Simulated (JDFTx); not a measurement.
# TePd (P6_3/mmc) in JDFTx: equation of state

How stiff is TePd in PBEsol, and what volume does it want? The cell is scaled to several volumes.

Program: JDFTx 1.7.0 (patched build). These are calculated values, not measurements. Logs are shortened: lines on timing, memory, paths and dates and some standing lists are left out, and cuts for length are marked. The log counts tension as positive stress, the text compression.

## (1) The crystal as given

It takes space group P6_3/mmc (No. 194, hexagonal). The conventional cell has a = 4.152 Å, b = 4.152 Å, c = 5.672 Å, α = 90.00°, β = 90.00°, γ = 120.00°. Te (site symmetry -6m2) has 6 Pd at 2.79 Å as nearest neighbours. Pd (site symmetry -3m) is surrounded by 6 Te at 2.79 Å and 2 Pd at 2.84 Å.

## (2) Equation of state, PBEsol, 19.90 Å³/atom (volume scaled by 0.94)

Contents of TePd.in:

```
lattice \
    7.6861576769    -3.8430788384     0.0000000000 \
    0.0000000000     6.6564078058     0.0000000000 \
    0.0000000000     0.0000000000    10.4995346276
coords-type Lattice
ion Te     0.6666666667     0.3333333333     0.7500000000 1
ion Te     0.3333333333     0.6666666667     0.2500000000 1
ion Pd     0.0000000000     0.0000000000     0.5000000000 1
ion Pd     0.0000000000     0.0000000000     0.0000000000 1

ion-species pseudo/Te.upf
ion-species pseudo/Pd.upf
elec-cutoff 41 328
elec-ex-corr gga-PBEsol
kpoint-folding 7 7 5
elec-smearing Fermi 0.0018374661
elec-n-bands 44
electronic-SCF nIterations 100 energyDiffThreshold 1e-09
electronic-minimize nIterations 30 energyDiffThreshold 1e-7
forces-output-coords Cartesian

dump-name run.$VAR
dump End Ecomponents EigStats BandEigs Kpoints Forces Stress
```

Potentials or basis: PseudoDojo-SR-PBEsol-0.4.1-standard with smoothed tails.

Started as:

```sh
jdftx -c 1 -i TePd.in -o TePd.out
```

The program printed:

```text
*************** JDFTx 1.7.0 (patched build) ***************

Input parsed successfully to the following command list (including defaults):
[... the input with its defaults ...]

---------- Setting up symmetries ----------

Found 24 point-group symmetries of the bravais lattice
Found 24 space-group symmetries with basis
Applied RMS atom displacement 3.13786e-10 bohrs to make symmetries exact.

---------- Initializing the Grid ----------
R =
[      7.68616     -3.84308            0  ]
[            0      6.65641            0  ]
[            0            0      10.4995  ]
unit cell volume = 537.179
G =
[   0.817468   0.471965         -0  ]
[          0    0.94393          0  ]
[          0         -0   0.598425  ]
Minimum fftbox size, Smin = [  64  64  88  ]
Chosen fftbox size, S = [  64  64  90  ]

---------- Initializing tighter grid for wavefunction operations ----------
R =
[      7.68616     -3.84308            0  ]
[            0      6.65641            0  ]
[            0            0      10.4995  ]
unit cell volume = 537.179
G =
[   0.817468   0.471965         -0  ]
[          0    0.94393          0  ]
[          0         -0   0.598425  ]
Minimum fftbox size, Smin = [  48  48  64  ]
Chosen fftbox size, S = [  48  48  64  ]

---------- Exchange Correlation functional ----------
Initalized PBEsol GGA exchange.
Initalized PBEsol GGA correlation.

---------- Setting up pseudopotentials ----------
Width of ionic core gaussian charges (only for fluid interactions / plotting) set to 0

Reading pseudopotential file 'pseudo/Te.upf':
  'Te' pseudopotential, 'PBESOL' functional
  Generated using ONCVPSP code by D. R. Hamann
  16 valence electrons, 3 orbitals, 6 projectors, 1001 radial grid points, with lMax = 2
    4D    l: 2   occupation: 10.0   eigenvalue: -1.528329
    5S    l: 0   occupation:  2.0   eigenvalue: -0.556831
    5P    l: 1   occupation:  4.0   eigenvalue: -0.219319
  Core radius for overlap checks: 2.04 bohrs.

Reading pseudopotential file 'pseudo/Pd.upf':
  'Pd' pseudopotential, 'PBESOL' functional
  Generated using ONCVPSP code by D. R. Hamann
  18 valence electrons, 3 orbitals, 6 projectors, 1001 radial grid points, with lMax = 2
    4S    l: 0   occupation:  2.0   eigenvalue: -3.132811
    4P    l: 1   occupation:  6.0   eigenvalue: -1.879401
    4D    l: 2   occupation: 10.0   eigenvalue: -0.148856
  Core radius for overlap checks: 1.48 bohrs.

Initialized 2 species with 4 total atoms.

Folded 1 k-points by 7x7x5 to 245 k-points.

---------- Setting up k-points, bands, fillings ----------
Reduced to 24 k-points under symmetry.
Computing the number of bands and number of electrons
Calculating initial fillings.
nElectrons:  68.000000   nBands: 44   nStates: 24

----- Setting up reduced wavefunction bases (one per k-point) -----
average nbasis = 6736.265 , ideal nbasis = 6735.798

---------- Setting up ewald sum ----------
Optimum gaussian width for ewald sums = 2.573988 bohr.
Real space sum over 1089 unit cells with max indices [  5  5  4  ]
Reciprocal space sum over 2873 terms with max indices [  6  6  8  ]

---------- Allocating electronic variables ----------
Initializing wave functions:  linear combination of atomic orbitals
Note: number of bands (44) exceeds available atomic orbitals (36)
Te pseudo-atom occupations:   s ( 2 )  p ( 4 )  d ( 10 )
Pd pseudo-atom occupations:   s ( 2 )  p ( 6 )  d ( 10 )
	FillingsUpdate:  mu: +0.614637048  nElectrons: 68.000000
LCAOMinimize: Iter:   0  F: -443.0678444658115041  |grad|_K:  5.565e-03  alpha:  1.000e+00
	FillingsUpdate:  mu: +0.650963915  nElectrons: 68.000000
LCAOMinimize: Iter:   1  F: -443.2523522894167058  |grad|_K:  1.890e-03  alpha:  4.538e-01  linmin:  2.231e-01  cgtest: -1.208e+00
LCAOMinimize: 	Bad step direction: g.d > 0.
[... 16 lines of inner loops ...]
LCAOMinimize: Iter:   7  F: -443.2857452034440939  |grad|_K:  5.457e-07  alpha:  5.455e-01  linmin: -3.339e-05  cgtest: -2.799e-03
	FillingsUpdate:  mu: +0.624251234  nElectrons: 68.000000
LCAOMinimize: Iter:   8  F: -443.2857452073537274  |grad|_K:  2.152e-08  alpha:  5.641e-01  linmin:  2.364e-05  cgtest:  9.993e-03
LCAOMinimize: Converged (|Delta F|<1.000000e-06 for 2 iters).

-------- Electronic minimization -----------
Will mix electronic density at each iteration.
	FillingsUpdate:  mu: +0.624251234  nElectrons: 68.000000
	FillingsUpdate:  mu: +0.611533057  nElectrons: 68.000000
SCF: Cycle:  0   F: -443.455585504590715   dF: -1.698e-01   |Residual|: 9.541e-02   |deigs|: 1.177e-01
	FillingsUpdate:  mu: +0.609495884  nElectrons: 68.000000
SCF: Cycle:  1   F: -443.463887105574202   dF: -8.302e-03   |Residual|: 5.422e-02   |deigs|: 1.192e-02
	FillingsUpdate:  mu: +0.605190127  nElectrons: 68.000000
SCF: Cycle:  2   F: -443.464410513193229   dF: -5.234e-04   |Residual|: 2.122e-02   |deigs|: 7.555e-03
	FillingsUpdate:  mu: +0.605504568  nElectrons: 68.000000
SCF: Cycle:  3   F: -443.465023033904345   dF: -6.125e-04   |Residual|: 5.729e-03   |deigs|: 2.513e-03
	FillingsUpdate:  mu: +0.605907970  nElectrons: 68.000000
SCF: Cycle:  4   F: -443.465033011417518   dF: -9.978e-06   |Residual|: 1.687e-03   |deigs|: 9.730e-04
	FillingsUpdate:  mu: +0.605744885  nElectrons: 68.000000
SCF: Cycle:  5   F: -443.465035769627718   dF: -2.758e-06   |Residual|: 7.084e-04   |deigs|: 2.862e-04
	FillingsUpdate:  mu: +0.605784881  nElectrons: 68.000000
SCF: Cycle:  6   F: -443.465036063103923   dF: -2.935e-07   |Residual|: 3.661e-04   |deigs|: 5.081e-05
	FillingsUpdate:  mu: +0.605815596  nElectrons: 68.000000
SCF: Cycle:  7   F: -443.465036209550249   dF: -1.464e-07   |Residual|: 8.813e-05   |deigs|: 5.406e-05
	FillingsUpdate:  mu: +0.605820429  nElectrons: 68.000000
SCF: Cycle:  8   F: -443.465036205646641   dF: +3.904e-09   |Residual|: 1.268e-04   |deigs|: 1.284e-05
	FillingsUpdate:  mu: +0.605814400  nElectrons: 68.000000
SCF: Cycle:  9   F: -443.465036219753870   dF: -1.411e-08   |Residual|: 3.130e-05   |deigs|: 1.310e-05
	FillingsUpdate:  mu: +0.605812893  nElectrons: 68.000000
SCF: Cycle: 10   F: -443.465036221463777   dF: -1.710e-09   |Residual|: 7.993e-06   |deigs|: 6.102e-06
	FillingsUpdate:  mu: +0.605813518  nElectrons: 68.000000
SCF: Cycle: 11   F: -443.465036221500782   dF: -3.701e-11   |Residual|: 1.378e-05   |deigs|: 5.265e-06
	FillingsUpdate:  mu: +0.605812976  nElectrons: 68.000000
SCF: Cycle: 12   F: -443.465036221716559   dF: -2.158e-10   |Residual|: 3.157e-06   |deigs|: 2.669e-05
SCF: Converged (|Delta E|<1.000000e-09 for 2 iters).

Setting wave functions to eigenvectors of Hamiltonian

# Stress tensor in Cartesian coordinates [Eh/a0^3]:
[ -0.000286144            0            0  ]
[            0 -0.000286144            0  ]
[            0            0 -0.000242375  ]

# Ionic positions in lattice coordinates:
ion Te   0.666666666666667   0.333333333333333   0.750000000000000 1
ion Te   0.333333333333333   0.666666666666667   0.250000000000000 1
ion Pd   0.000000000000000   0.000000000000000   0.500000000000000 1
ion Pd   0.000000000000000   0.000000000000000   0.000000000000000 1

# Forces in Cartesian coordinates:
force Te   0.000000000000000  -0.000000000000000  -0.000000000000000 1
force Te  -0.000000000000000  -0.000000000000000  -0.000000000000000 1
force Pd   0.000000000000000   0.000000000000000  -0.000000000000000 1
force Pd   0.000000000000000   0.000000000000000  -0.000000000000000 1

# Energy components:
   Eewald =     -317.0452877224633994
       EH =      110.3502596917483913
     Eloc =     -330.6938319753979840
      Enl =      -57.2241899755204741
      Exc =      -89.9597872338415243
 Exc_core =       35.6668005731548803
       KE =      205.4416412328549484
-------------------------------------
     Etot =     -443.4643954094651690
       TS =        0.0006408122513686
-------------------------------------
        F =     -443.4650362217165593

IonicMinimize: Iter:   0  F: -443.465036221716559  |grad|_K:  5.697e-36
IonicMinimize: Converged (|grad|_K<1.000000e-04).

#--- Lowdin population analysis ---
# oxidation-state Te -0.406 -0.406
# oxidation-state Pd +0.657 +0.657

Dumping 'run.eigStats' ...
	eMin: -2.513976 at state 0 ( [ +0.000000 +0.000000 +0.000000 ] spin 0 )
	HOMO: +0.603451 at state 4 ( [ +0.000000 +0.142857 +0.200000 ] spin 0 )
	mu  : +0.605813
	LUMO: +0.608506 at state 14 ( [ +0.142857 +0.142857 +0.400000 ] spin 0 )
	eMax: +1.031124 at state 18 ( [ +0.142857 +0.428571 +0.000000 ] spin 0 )
	HOMO-LUMO gap: +0.005056
	Optical gap  : +0.011056 at state 13 ( [ +0.142857 +0.142857 +0.200000 ] spin 0 )
Done!
[note: the HOMO, LUMO and gaps printed at the end count levels as full or empty at half filling, so they show a gap where a level is partly filled]
[note: the Lowdin charges miss the electrons that lie outside the files' atomic orbitals]
```

Wall time 7.2 min (1 thread of Arm Neoverse V1, shared host); peak memory 0.37 GiB.

Results:

- Free energy: -12067.2984 eV
- Pressure: 8.0 GPa
- Band gap on the k mesh: none (metal or under the smearing width)

Caveat: this set's palladium file may shift the pressure by some GPa.

## (3) Equation of state, PBEsol, 20.32 Å³/atom (volume scaled by 0.96)

TePd.in, as its differences from that of step 2:

```diff
@@ -1,5 +1,5 @@
 lattice \
-    7.6861576769    -3.8430788384     0.0000000000 \
-    0.0000000000     6.6564078058     0.0000000000 \
-    0.0000000000     0.0000000000    10.4995346276
+    7.7402873312    -3.8701436657     0.0000000000 \
+    0.0000000000     6.7032854615     0.0000000000 \
+    0.0000000000     0.0000000000    10.5734774486
 coords-type Lattice
```

Potentials or basis: PseudoDojo-SR-PBEsol-0.4.1-standard with smoothed tails.

Started as:

```sh
jdftx -c 1 -i TePd.in -o TePd.out
```

The program printed:

```text
*************** JDFTx 1.7.0 (patched build) ***************

Input parsed successfully to the following command list (including defaults):
[... the input with its defaults ...]

---------- Setting up symmetries ----------

Found 24 point-group symmetries of the bravais lattice
Found 24 space-group symmetries with basis
Applied RMS atom displacement 3.15996e-10 bohrs to make symmetries exact.

---------- Initializing the Grid ----------
R =
[      7.74029     -3.87014            0  ]
[            0      6.70329            0  ]
[            0            0      10.5735  ]
unit cell volume = 548.609
G =
[   0.811751   0.468665         -0  ]
[          0   0.937329          0  ]
[          0         -0    0.59424  ]
Minimum fftbox size, Smin = [  64  64  88  ]
Chosen fftbox size, S = [  64  64  90  ]

---------- Initializing tighter grid for wavefunction operations ----------
R =
[      7.74029     -3.87014            0  ]
[... 107 lines left out ...]
ion Te   0.333333333333333   0.666666666666667   0.250000000000000 1
ion Pd   0.000000000000000   0.000000000000000   0.500000000000000 1
ion Pd   0.000000000000000   0.000000000000000   0.000000000000000 1

# Forces in Cartesian coordinates:
force Te   0.000000000000000  -0.000000000000000   0.000000000000000 1
force Te  -0.000000000000000   0.000000000000000   0.000000000000000 1
force Pd  -0.000000000000000  -0.000000000000000   0.000000000000000 1
force Pd  -0.000000000000000  -0.000000000000000  -0.000000000000000 1

# Energy components:
   Eewald =     -314.8281152715330222
       EH =      111.5693639826533285
     Eloc =     -334.0851819383436805
      Enl =      -57.2359307744085086
      Exc =      -89.9236131977310436
 Exc_core =       35.6668000183562981
       KE =      205.3697822226546919
-------------------------------------
     Etot =     -443.4668949583519293
       TS =        0.0006378014562445
-------------------------------------
        F =     -443.4675327598081935

IonicMinimize: Iter:   0  F: -443.467532759808194  |grad|_K:        nan
IonicMinimize: None of the convergence criteria satisfied after 0 iterations.

#--- Lowdin population analysis ---
# oxidation-state Te -0.409 -0.409
# oxidation-state Pd +0.660 +0.660

Dumping 'run.eigStats' ...
	eMin: -2.528498 at state 0 ( [ +0.000000 +0.000000 +0.000000 ] spin 0 )
	HOMO: +0.585248 at state 4 ( [ +0.000000 +0.142857 +0.200000 ] spin 0 )
	mu  : +0.587852
	LUMO: +0.590629 at state 14 ( [ +0.142857 +0.142857 +0.400000 ] spin 0 )
	eMax: +1.008392 at state 18 ( [ +0.142857 +0.428571 +0.000000 ] spin 0 )
	HOMO-LUMO gap: +0.005381
	Optical gap  : +0.010667 at state 13 ( [ +0.142857 +0.142857 +0.200000 ] spin 0 )
Done!
[note: the HOMO, LUMO and gaps printed at the end count levels as full or empty at half filling, so they show a gap where a level is partly filled]
[note: the Lowdin charges miss the electrons that lie outside the files' atomic orbitals]
```

It took 6.7 min on 1 thread of Arm Neoverse V1, shared host; peak memory 0.38 GiB.

Results:

| Quantity | Value |
| --- | --- |
| Free energy | -12067.3663 eV |
| Pressure | 4.9 GPa |
| Band gap on the k mesh | none (metal or under the smearing width) |

Caveat: this set's palladium file may shift the pressure by some GPa.

## (4) Equation of state, PBEsol, 20.75 Å³/atom (volume scaled by 0.98)

TePd.in, as its differences from that of step 3:

```diff
@@ -1,5 +1,5 @@
 lattice \
-    7.7402873312    -3.8701436657     0.0000000000 \
-    0.0000000000     6.7032854615     0.0000000000 \
-    0.0000000000     0.0000000000    10.5734774486
+    7.7936703101    -3.8968351551     0.0000000000 \
+    0.0000000000     6.7495164773     0.0000000000 \
+    0.0000000000     0.0000000000    10.6464002869
 coords-type Lattice
```

Started as:

```sh
jdftx -c 1 -i TePd.in -o TePd.out
```

It took 7.2 min on 1 thread of Arm Neoverse V1, shared host; peak memory 0.38 GiB.

Results (log left out):

| Item | Value |
| --- | --- |
| Free energy | -12067.4032 eV |
| Pressure | 2.1 GPa |
| Band gap on the k mesh | none (metal or under the smearing width) |

Caveat: this set's palladium file may shift the pressure by some GPa.

## (5) Equation of state, PBEsol, 21.17 Å³/atom

TePd.in, as its differences from that of step 4:

```diff
@@ -1,5 +1,5 @@
 lattice \
-    7.7936703101    -3.8968351551     0.0000000000 \
-    0.0000000000     6.7495164773     0.0000000000 \
-    0.0000000000     0.0000000000    10.6464002869
+    7.8463318421    -3.9231659210     0.0000000000 \
+    0.0000000000     6.7951227018     0.0000000000 \
+    0.0000000000     0.0000000000    10.7183376063
 coords-type Lattice
```

Started as:

```sh
jdftx -c 1 -i TePd.in -o TePd.out
```

Run time: 6.9 min. Hardware: 1 thread of Arm Neoverse V1, shared host; peak memory 0.39 GiB.

Results (log left out):

- Free energy: -12067.4126 eV
- Pressure: -0.3 GPa
- Band gap on the k mesh: none (metal or under the smearing width)

Caveat: this set's palladium file may shift the pressure by some GPa.

## (6) Equation of state, PBEsol, 21.59 Å³/atom (volume scaled by 1.02)

TePd.in, as its differences from that of step 5:

```diff
@@ -1,5 +1,5 @@
 lattice \
-    7.8463318421    -3.9231659210     0.0000000000 \
-    0.0000000000     6.7951227018     0.0000000000 \
-    0.0000000000     0.0000000000    10.7183376063
+    7.8982958190    -3.9491479095     0.0000000000 \
+    0.0000000000     6.8401248259     0.0000000000 \
+    0.0000000000     0.0000000000    10.7893220433
 coords-type Lattice
```

Potentials or basis: PseudoDojo-SR-PBEsol-0.4.1-standard with smoothed tails.

Started as:

```sh
jdftx -c 1 -i TePd.in -o TePd.out
```

Wall time 6.9 min (1 thread of Arm Neoverse V1, shared host); peak memory 0.41 GiB.

Results (log left out):

```yaml
Free_energy: -12067.3977 eV
Pressure: -2.5 GPa
Band_gap_on_the_k_mesh: none (metal or under the smearing width)
```

Caveat: this set's palladium file may shift the pressure by some GPa.

## (7) Equation of state, PBEsol, 22.02 Å³/atom (volume scaled by 1.04)

TePd.in, as its differences from that of step 6:

```diff
@@ -1,5 +1,5 @@
 lattice \
-    7.8982958190    -3.9491479095     0.0000000000 \
-    0.0000000000     6.8401248259     0.0000000000 \
-    0.0000000000     0.0000000000    10.7893220433
+    7.9495848913    -3.9747924456     0.0000000000 \
+    0.0000000000     6.8845424654     0.0000000000 \
+    0.0000000000     0.0000000000    10.8593845391
 coords-type Lattice
```

Started as:

```sh
jdftx -c 1 -i TePd.in -o TePd.out
```

Wall time 6.9 min (1 thread of Arm Neoverse V1, shared host); peak memory 0.42 GiB.

The run converged. Its results:

```yaml
Free_energy: -12067.3613 eV
Pressure: -4.4 GPa
Band_gap_on_the_k_mesh: none (metal or under the smearing width)
```

Caveat: this set's palladium file may shift the pressure by some GPa.

## (8) Equation of state, PBEsol, 22.44 Å³/atom (volume scaled by 1.06)

TePd.in, as its differences from that of step 7:

```diff
@@ -1,5 +1,5 @@
 lattice \
-    7.9495848913    -3.9747924456     0.0000000000 \
-    0.0000000000     6.8845424654     0.0000000000 \
-    0.0000000000     0.0000000000    10.8593845391
+    8.0002205552    -4.0001102776     0.0000000000 \
+    0.0000000000     6.9283942367     0.0000000000 \
+    0.0000000000     0.0000000000    10.9285544584
 coords-type Lattice
```

Started as:

```sh
jdftx -c 1 -i TePd.in -o TePd.out
```

It took 6.9 min on 1 thread of Arm Neoverse V1, shared host; peak memory 0.42 GiB.

It converged, with:

- Free energy: -12067.3059 eV
- Pressure: -6.1 GPa
- Band gap on the k mesh: none (metal or under the smearing width)

Caveat: this set's palladium file may shift the pressure by some GPa.

## (9) Equation of state, PBEsol

Potentials or basis: PseudoDojo-SR-PBEsol-0.4.1-standard with smoothed tails.

No new run: the results of the series are fitted here.

Results:

- Equilibrium volume: 21.11 Å³/atom
- Bulk modulus at fixed shape and positions: 116 GPa
- Pressure derivative of the bulk modulus: 5.1

Energy against volume, from the lowest point:
| volume (Å³/atom) | energy (meV/atom) |
| --- | --- |
| 19.900 | 28.55 |
| 20.324 | 11.57 |
| 20.747 | 2.35 |
| 21.171 | 0.00 |
| 21.594 | 3.73 |
| 22.018 | 12.84 |
| 22.441 | 26.67 |

Caveat: this set's palladium file may shift the pressure by some GPa; the cell was scaled at fixed shape and fractional positions, which overstates the stiffness of a crystal with free parameters, most of all of layers and chains.
